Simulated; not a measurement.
# Bi2Te2Se (R-3m): a series of runs

One crystal, Bi2Te2Se, is run at these levels: PBE; tasks: single point.

All numbers are computed with an electronic-structure code; they aren't measurements. Logs are shortened: lines on timing, memory, paths and dates and some standing lists are left out, and cuts for length are marked.

### 1 The crystal as given

Symmetry: R-3m, No. 166, trigonal system. The conventional cell has a = 4.322 Å, b = 4.322 Å, c = 31.757 Å, α = 90.00°, β = 90.00°, γ = 120.00°. Bi (site symmetry 3m) has 3 Te at 3.05 Å and 3 Se at 3.11 Å as nearest neighbours. Te (site symmetry 3m) is surrounded by 3 Bi at 3.05 Å. Around Se (site symmetry -3m) lie 6 Bi at 3.11 Å.

The cell is a database's computed one.

### 2 Single point, PBE (strain_shear_xy = 0)

File input.yaml:

```yaml
crystal:
  lattice:
    - [2.1609687617, 1.2476358963, 10.5855712543]
    - [-2.1609687617, 1.2476358963, 10.5855712543]
    - [0.0, -2.4952717926, 10.5855712543]
  atoms:
    - { symbol: Bi, position: [0.39172124, 0.39172124, 0.39172124] }
    - { symbol: Bi, position: [0.60827876, 0.60827876, 0.60827876] }
    - { symbol: Te, position: [0.78040487, 0.78040487, 0.78040487] }
    - { symbol: Te, position: [0.21959513, 0.21959513, 0.21959513] }
    - { symbol: Se, position: [0.0, 0.0, 0.0] }
kpoints:
  mp_grid: { grid: [7, 7, 7] }
scf:
  occupations: { method: fermi_dirac, width: 0.05 }
hamiltonian:
  xc: pbe
  pseudopotentials: { kind: all_electron, lapw: { basis_error: 0.002 } }
output:
  forces: true
  stress: true
  eigenvalues: true
```

Potentials or basis: all-electron LAPW, scalar-relativistic.

On the command line:

```bash
$ dft run input.yaml --threads 4 --pin off --max-ram 12288MiB --backend cpu --events-out ev --progress --plain --runs-dir out
```

Standard output:

```text
Warning: RAYON_NUM_THREADS=4 ignored (pool sized by the plan → 4); use --threads N
LAPW: plane waves up to 7.066 Å⁻¹, error target 2.0e-3 eV per atom; small_component_spin mean_spin; Se in spheres of 1.553 Å, 24 of its electrons in bands, Dirac shells []; Te in spheres of 1.497 Å, 24 of its electrons in bands, Dirac shells []; Bi in spheres of 1.555 Å, 37 of its electrons in bands, Dirac shells [] (how accurate: hamiltonian.pseudopotentials.lapw.basis_error, Limitations)
Engine: dft, x86_64-unknown-linux-gnu
Pseudopotentials: kind: all_electron
Pseudopotential: Bi, LAPW, valence charge 37, lapw/all_electron/scalar/gaussian/Bi, Koelling and Harmon's equation, gaussian nucleus
Pseudopotential: Te, LAPW, valence charge 24, lapw/all_electron/scalar/gaussian/Te, Koelling and Harmon's equation, gaussian nucleus
Pseudopotential: Se, LAPW, valence charge 24, lapw/all_electron/scalar/gaussian/Se, Koelling and Harmon's equation, gaussian nucleus
Functional definition: PBE
  parameter kappa = 0.804
  parameter beta = 0.06672455060314922
  exchange = pbe_x(kappa = kappa, mu = beta*pi^2/3)
  correlation = pbe_c(beta = beta)
Crystal: 5 atoms, lattice volume = 171.239 Å³
Basis set: ecut = 190.25221788048685 eV, 1001 PW (Γ), FFT grids on a1−a3, a2−a3, a3, exchange–correlation at level 2
Bands: 88, of which v1, the nominal top of the filled ones, is band 73 counted from 1 (72 counted from 0)
Symmetry: 12 space group operations
Space group: R-3m (ITA 166), of the structure as read, at distance tolerance 5.6e-5 Å
k-points: 44 of 343
Non-local potential: Bi, projectors of the file, none
Non-local potential: Te, projectors of the file, none
Non-local potential: Se, projectors of the file, none
Initial density: superposition of atomic densities (chi_scale 0.1, normalization cell, long waves 10 % of neutral atoms (reshape's long-wave potential 1.10 eV rms, cloud 2.68 Å wide))
Initial wavefunctions: plane waves of lowest kinetic energy (no species holds an atomic orbital)
Functional: x = pbe(κ = 0.804, μ = 0.2195149727645171), c = pbe(β = 0.06672455060314922)
iter 1 solved again at ethr=1.13e-3 eV; its pass at ethr=1.00e-1 eV (dr2=1.65e0 eV) is discarded
SCF iter   1: F=—  HF=-1607308.344634 eV  |F-HF|=—  |Δ(HF+E_count)|=         —  Δρ=1.99e-2  dr2=1.65e0  ethr=1.13e-3  ⟨swp⟩=2.2  Hψ=23687  notcnv=0
preconditioner: auto → Resta (q_TF=auto, 2.657 Å⁻¹)  ε∞=2.9  [insulator: Δε(μ)=0.662 eV  Ē_g=11.014 eV  σ=0.050 eV  W_gap=1.00  n_scr=50 (ndim 8)  ℏωp=15.0 eV  f_vac=0.169  D(μ)=0.00/eV (n_scr^D=0)  ε∞_Penn≈2.9]
SCF iter   2: F=—  HF=-1607307.871433 eV  |F-HF|=—  |Δ(HF+E_count)|=   4.73e-1  Δρ=7.41e-3  dr2=2.03e-1  ethr=1.13e-3  ⟨swp⟩=2.7  Hψ=12069  notcnv=0
SCF iter   3: F=—  HF=-1607307.870829 eV  |F-HF|=—  |Δ(HF+E_count)|=   6.05e-4  Δρ=5.09e-3  dr2=1.11e-1  ethr=1.39e-4  ⟨swp⟩=2.0  Hψ=11722  notcnv=0
SCF iter   4: F=—  HF=-1607307.881568 eV  |F-HF|=—  |Δ(HF+E_count)|=         —  Δρ=2.81e-3  dr2=1.13e-1  ethr=7.63e-5  ⟨swp⟩=2.0  Hψ=11045  notcnv=0  defer=1
the basis was enlarged: its passes take 60.7 KiB over the memory plan, 4 of 4 planned eigensolver slots
iter 5 solved again at ethr=1.40e-6 eV; its pass at ethr=7.63e-5 eV (dr2=2.05e-3 eV) is discarded
SCF iter   5: F=—  HF=-1607307.873113 eV  |F-HF|=—  |Δ(HF+E_count)|=   8.45e-3  Δρ=5.29e-4  dr2=2.05e-3  ethr=1.40e-6  ⟨swp⟩=2.0  Hψ=18616  notcnv=0
SCF iter   6: F=—  HF=-1607307.872778 eV  |F-HF|=—  |Δ(HF+E_count)|=   3.35e-4  Δρ=2.03e-4  dr2=1.05e-4  ethr=1.40e-6  ⟨swp⟩=2.0  Hψ=11355  notcnv=0
SCF iter   7: F=—  HF=-1607307.872888 eV  |F-HF|=—  |Δ(HF+E_count)|=   1.10e-4  Δρ=7.04e-5  dr2=1.39e-5  ethr=7.22e-8  ⟨swp⟩=3.0  Hψ=11700  notcnv=0
SCF iter   8: F=—  HF=-1607307.872905 eV  |F-HF|=—  |Δ(HF+E_count)|=   1.69e-5  Δρ=2.34e-5  dr2=2.45e-6  ethr=9.53e-9  ⟨swp⟩=3.0  Hψ=11757  notcnv=0
SCF iter   9: F=—  HF=-1607307.872907 eV  |F-HF|=—  |Δ(HF+E_count)|=   1.98e-6  Δρ=7.46e-6  dr2=2.64e-7  ethr=1.68e-9  ⟨swp⟩=3.0  Hψ=11805  notcnv=0
SCF iter  10: F=-1607307.872908 eV  HF=-1607307.872908 eV  |F-HF|=3.86e-8  |Δ(HF+E_count)|=   3.18e-7  Δρ=2.72e-6  dr2=2.71e-8  ethr=1.81e-10  ⟨swp⟩=3.0  Hψ=11789  notcnv=0
SCF 1 converged in 10 iterations: F = -1607307.872908 eV  dr2 = 2.71e-8
SCF converged after 10 iterations
Free energy (F): -1607307.872908 eV
Harris-Foulkes:  -1607307.872908 eV  (|F-HF|=3.86e-8)
Internal energy: -1607307.872845 eV  (E = F + TS)
E sigma→0 (E₀):  -1607307.872876 eV
Entropy (-TS):   -0.000063 eV (-0.013 meV/atom)
Fermi energy:    10.606682 eV
--- Per-component energies (eV) ---
  E_band       = -9387.503306
  E_kinetic    = 1814276.724609
  E_xc         = -33588.521599
  E_electrostatic = -3387996.075855  (all electrons and nuclei)
  E_smearing   = -0.000063  (= −TS)
  E_closure    = 0.000000  (closes the sum)
  E_atoms      = -1607288.857387  (free atoms, spherical and without spin; not in F)
  Σ components = -1607307.872908   (vs F -1607307.872908, Δ=0.00e0)
  Basis errors (estimates in eV, not in F): energy 6.7e-4 per atom: plane waves 6.1e-4 (3.4e-4 summed), levels above the bands 4.0e-72, relativity 9.4e-8, radial functions 6.5e-5, core shells 2.3e-8; eigenvalues (radial functions only) 2.2e-5; not estimated: angular momenta, meshes, grids; target (lapw.basis_error) 2.0e-3; muffin-tin radii Se 1.553 Å, Te 1.497 Å, Bi 1.555 Å
--- Forces (eV/Å), atoms counted from 1 ---
  atom   1  Bi     0.00000000    -0.00000000    -0.05038548
  atom   2  Bi     0.00000000     0.00000000     0.05038548
  atom   3  Te     0.00000000    -0.00000000     0.14035775
  atom   4  Te     0.00000000     0.00000000    -0.14035775
  atom   5  Se    -0.00000000     0.00000000    -0.00000000
  max |Σ_I F_I| component: 2.10e-30 eV/Å
--- Stress (GPa, compression-positive) ---
        0.921428       0.000000       0.000000
        0.000000       0.921428      -0.000000
        0.000000      -0.000000       0.848008
  P = ⅓ Tr σ = 0.8970 GPa (8.970 kbar)
--- Band table (eV; the first three rows and the last of 44) ---
  k-point 0: bands = ["-196.9797", "-148.4920", "-148.4920", "-142.8617", "-142.8617", "-137.9884", "-137.9884", "-137.9862", "-137.9862", "-137.9862", "-137.9862", "-137.9858", "-137.9858", "-137.9843", "-137.9843", "-137.9843", "-137.9843", "-137.9843", "-137.9843", "-136.4573", "-136.4407", "-136.4407", "-98.5311", "-98.5311", "-98.5311", "-98.5311", "-98.5257", "-98.5257", "-81.1228", "-81.1228", "-81.1228", "-81.1228", "-81.1196", "-81.1196", "-36.6660", "-36.6631", "-36.6631", "-36.6496", "-36.6496", "-25.8613", "-25.8613", "-25.8609", "-25.8609", "-25.8551", "-25.8551", "-25.8548", "-25.8548", "-25.8521", "-25.8519", "-12.5032", "-12.5032", "-12.5010", "-12.5010", "-12.4933", "-12.4917", "-12.4895", "-12.4895", "-12.4857", "-12.4857", "-3.1541", "-1.9857", "-1.1416", "1.7163", "2.1568", "8.5469", "8.6370", "8.6370", "8.6685", "9.3411", "9.3411", "9.7371", "9.7371", "10.3523", "10.8266", "11.7505", "11.7505", "12.5708", "12.9188", "12.9188", "16.2298", "16.8840", "16.9936", "16.9936", "17.0048", "17.8033", "17.8033", "18.3675", "18.5021"]
  k-point 1: bands = ["-196.9797", "-148.4920", "-148.4920", "-142.8617", "-142.8617", "-137.9884", "-137.9884", "-137.9862", "-137.9862", "-137.9862", "-137.9862", "-137.9858", "-137.9858", "-137.9843", "-137.9843", "-137.9843", "-137.9843", "-137.9843", "-137.9843", "-136.4573", "-136.4407", "-136.4407", "-98.5311", "-98.5311", "-98.5311", "-98.5311", "-98.5257", "-98.5257", "-81.1228", "-81.1228", "-81.1228", "-81.1228", "-81.1196", "-81.1196", "-36.6660", "-36.6631", "-36.6631", "-36.6496", "-36.6495", "-25.8613", "-25.8611", "-25.8609", "-25.8607", "-25.8552", "-25.8551", "-25.8549", "-25.8547", "-25.8519", "-25.8517", "-12.5048", "-12.5022", "-12.5003", "-12.4982", "-12.4924", "-12.4915", "-12.4900", "-12.4894", "-12.4870", "-12.4855", "-2.9950", "-1.8197", "-1.0447", "1.6156", "1.9549", "7.6110", "7.8957", "8.2499", "8.4007", "9.1822", "9.3697", "9.6074", "9.6343", "9.8426", "11.7136", "12.2078", "12.2803", "12.6639", "13.0402", "13.3463", "15.6568", "16.2632", "17.1966", "17.2110", "17.3437", "17.9063", "18.0378", "18.2492", "19.3896"]
  k-point 2: bands = ["-196.9797", "-148.4920", "-148.4920", "-142.8617", "-142.8617", "-137.9884", "-137.9884", "-137.9862", "-137.9862", "-137.9862", "-137.9862", "-137.9858", "-137.9858", "-137.9843", "-137.9843", "-137.9843", "-137.9843", "-137.9843", "-137.9843", "-136.4573", "-136.4407", "-136.4407", "-98.5311", "-98.5311", "-98.5311", "-98.5311", "-98.5257", "-98.5257", "-81.1228", "-81.1228", "-81.1228", "-81.1228", "-81.1196", "-81.1196", "-36.6660", "-36.6631", "-36.6631", "-36.6496", "-36.6495", "-25.8613", "-25.8610", "-25.8606", "-25.8601", "-25.8554", "-25.8551", "-25.8550", "-25.8546", "-25.8516", "-25.8514", "-12.5098", "-12.5059", "-12.4956", "-12.4955", "-12.4931", "-12.4914", "-12.4888", "-12.4866", "-12.4848", "-12.4844", "-2.5543", "-1.3608", "-0.8139", "1.1512", "1.4885", "6.4103", "7.3277", "7.5165", "7.6971", "8.6001", "8.6408", "9.4156", "9.5966", "9.9229", "11.5373", "12.4673", "12.6956", "13.2541", "13.6315", "14.4508", "14.7967", "16.6270", "16.9392", "17.9496", "18.1285", "18.2039", "18.5492", "19.0781", "19.6486"]
  k-point 43: bands = ["-196.9797", "-148.4920", "-148.4920", "-142.8617", "-142.8617", "-137.9884", "-137.9884", "-137.9862", "-137.9862", "-137.9862", "-137.9862", "-137.9858", "-137.9858", "-137.9843", "-137.9843", "-137.9843", "-137.9843", "-137.9843", "-137.9843", "-136.4573", "-136.4407", "-136.4407", "-98.5311", "-98.5311", "-98.5311", "-98.5311", "-98.5257", "-98.5257", "-81.1228", "-81.1228", "-81.1228", "-81.1228", "-81.1196", "-81.1196", "-36.6660", "-36.6631", "-36.6631", "-36.6496", "-36.6495", "-25.8613", "-25.8611", "-25.8609", "-25.8607", "-25.8552", "-25.8552", "-25.8549", "-25.8547", "-25.8519", "-25.8518", "-12.5048", "-12.5022", "-12.5003", "-12.4982", "-12.4924", "-12.4915", "-12.4901", "-12.4894", "-12.4870", "-12.4855", "-2.9830", "-1.9012", "-0.9215", "1.3467", "2.1786", "7.5558", "8.1517", "8.2664", "8.4141", "8.7574", "9.0712", "9.7412", "9.7886", "10.2010", "11.4422", "12.0610", "12.2601", "12.8563", "13.1603", "13.3738", "15.7133", "16.4161", "16.7932", "17.2081", "17.3097", "17.6931", "18.1728", "18.6327", "18.9979"]
```

Wall time 33 s (4 threads of AMD EPYC 7R43 (Zen 3), shared host); peak memory 0.97 GiB.

Results:

| Item | Value |
| --- | --- |
| Free energy | -1607307.8729 eV |
| Pressure | 0.9 GPa |
| Largest force | 0.140 eV/Å |
| Band gap on the k mesh | 0.47 eV, direct |

Forces on the atoms (eV/Å):
```
Bi   0.000  0.000 -0.050
Bi   0.000  0.000  0.050
Te   0.000  0.000  0.140
Te   0.000  0.000 -0.140
Se   0.000  0.000  0.000
```

Levels at points of the mesh, in eV from the valence-band top:
```
           k point  band 69  band 70  band 71  band 72  band 73  band 74  band 75  band 76  band 77  band 78
(0.00, 0.00, 0.00)    -1.01    -1.01    -0.62    -0.62     0.00     0.47     1.40     1.40     2.22     2.57
```

Caveat: spin-orbit coupling is left out, which as a rule narrows the gap of such compounds by several tenths of an eV; an odd mesh through Γ misses points on the zone boundary, where band edges often lie.

### 3 Single point, PBE

input.yaml is that of step 2.

Potentials or basis: all-electron LAPW, scalar-relativistic.

On the command line:

```bash
$ dft run input.yaml --threads 4 --pin off --max-ram 12288MiB --backend cpu --events-out ev --progress --plain --runs-dir out
```

Standard output:

```text
Warning: RAYON_NUM_THREADS=4 ignored (pool sized by the plan → 4); use --threads N
[... 70 lines left out ...]
  k-point 2: bands = ["-196.9797", "-148.4920", "-148.4920", "-142.8617", "-142.8617", "-137.9884", "-137.9884", "-137.9862", "-137.9862", "-137.9862", "-137.9862", "-137.9858", "-137.9858", "-137.9843", "-137.9843", "-137.9843", "-137.9843", "-137.9843", "-137.9843", "-136.4573", "-136.4407", "-136.4407", "-98.5311", "-98.5311", "-98.5311", "-98.5311", "-98.5257", "-98.5257", "-81.1228", "-81.1228", "-81.1228", "-81.1228", "-81.1196", "-81.1196", "-36.6660", "-36.6631", "-36.6631", "-36.6496", "-36.6495", "-25.8613", "-25.8610", "-25.8606", "-25.8601", "-25.8554", "-25.8551", "-25.8550", "-25.8546", "-25.8516", "-25.8514", "-12.5098", "-12.5059", "-12.4956", "-12.4955", "-12.4931", "-12.4914", "-12.4888", "-12.4866", "-12.4848", "-12.4844", "-2.5543", "-1.3608", "-0.8139", "1.1512", "1.4885", "6.4103", "7.3277", "7.5165", "7.6971", "8.6001", "8.6408", "9.4156", "9.5966", "9.9229", "11.5373", "12.4673", "12.6956", "13.2541", "13.6315", "14.4508", "14.7967", "16.6270", "16.9392", "17.9496", "18.1285", "18.2039", "18.5492", "19.0781", "19.6486"]
  k-point 43: bands = ["-196.9797", "-148.4920", "-148.4920", "-142.8617", "-142.8617", "-137.9884", "-137.9884", "-137.9862", "-137.9862", "-137.9862", "-137.9862", "-137.9858", "-137.9858", "-137.9843", "-137.9843", "-137.9843", "-137.9843", "-137.9843", "-137.9843", "-136.4573", "-136.4407", "-136.4407", "-98.5311", "-98.5311", "-98.5311", "-98.5311", "-98.5257", "-98.5257", "-81.1228", "-81.1228", "-81.1228", "-81.1228", "-81.1196", "-81.1196", "-36.6660", "-36.6631", "-36.6631", "-36.6496", "-36.6495", "-25.8613", "-25.8611", "-25.8609", "-25.8607", "-25.8552", "-25.8552", "-25.8549", "-25.8547", "-25.8519", "-25.8518", "-12.5048", "-12.5022", "-12.5003", "-12.4982", "-12.4924", "-12.4915", "-12.4901", "-12.4894", "-12.4870", "-12.4855", "-2.9830", "-1.9012", "-0.9215", "1.3467", "2.1786", "7.5558", "8.1517", "8.2664", "8.4141", "8.7574", "9.0712", "9.7412", "9.7886", "10.2010", "11.4422", "12.0610", "12.2601", "12.8563", "13.1603", "13.3738", "15.7133", "16.4161", "16.7932", "17.2081", "17.3097", "17.6931", "18.1728", "18.6327", "18.9979"]
```

Wall time 47 s (4 threads of Arm Neoverse N1, shared host); peak memory 0.96 GiB.

Results:

```
Free energy            : -1607307.8729 eV
Pressure               : 0.9 GPa
Largest force          : 0.140 eV/Å
Band gap on the k mesh : 0.47 eV, direct
```

Forces in eV/Å, atoms in the order of the input:
```
Bi   0.000  0.000 -0.050
Bi   0.000  0.000  0.050
Te   0.000  0.000  0.140
Te   0.000  0.000 -0.140
Se   0.000  0.000  0.000
```

Caveat: spin-orbit coupling is left out, which as a rule narrows the gap of such compounds by several tenths of an eV; an odd mesh through Γ misses points on the zone boundary, where band edges often lie.

### 4 Single point, PBE

Changes to input.yaml since step 3:

```diff
@@ -17,3 +17,6 @@
   xc: pbe
-  pseudopotentials: { kind: all_electron, lapw: { basis_error: 0.002 } }
+  pseudopotentials:
+    kind: all_electron
+    lapw: { basis_error: 0.002 }
+    relativity: none
 output:
```

Potentials or basis: all-electron LAPW, non-relativistic.

On the command line:

```bash
$ dft run input.yaml --threads 4 --pin off --max-ram 12288MiB --backend cpu --events-out ev --progress --plain --runs-dir out
```

It took 45 s on 4 threads of Arm Neoverse N1, shared host; peak memory 0.95 GiB.

Results (log left out):

```yaml
Free_energy: -1519154.5148 eV
Pressure: 2.7 GPa
Largest_force: 0.530 eV/Å
Band_gap_on_the_k_mesh: 0.02 eV, direct
```

Forces in eV/Å, atoms in the order of the input:
```
Bi   0.000  0.000 -0.364
Bi   0.000  0.000  0.364
Te   0.000  0.000  0.530
Te   0.000  0.000 -0.530
Se   0.000  0.000  0.000
```

Stress tensor (GPa, compression positive):
```
2.80 0.00 0.00
0.00 2.80 0.00
0.00 0.00 2.61
```

Levels at points of the mesh, in eV from the valence-band top:
```
           k point  band 70  band 71  band 72  band 73  band 74  band 75  band 76  band 77
(0.00, 0.00, 0.00)    -2.05    -1.72    -1.72     0.00     0.02     0.47     0.47     1.49
```

Caveat: relativity is left out, which matters for the heavier elements; spin-orbit coupling is left out, which as a rule narrows the gap of such compounds by several tenths of an eV; an odd mesh through Γ misses points on the zone boundary, where band edges often lie.

[end of part 1 of 2]
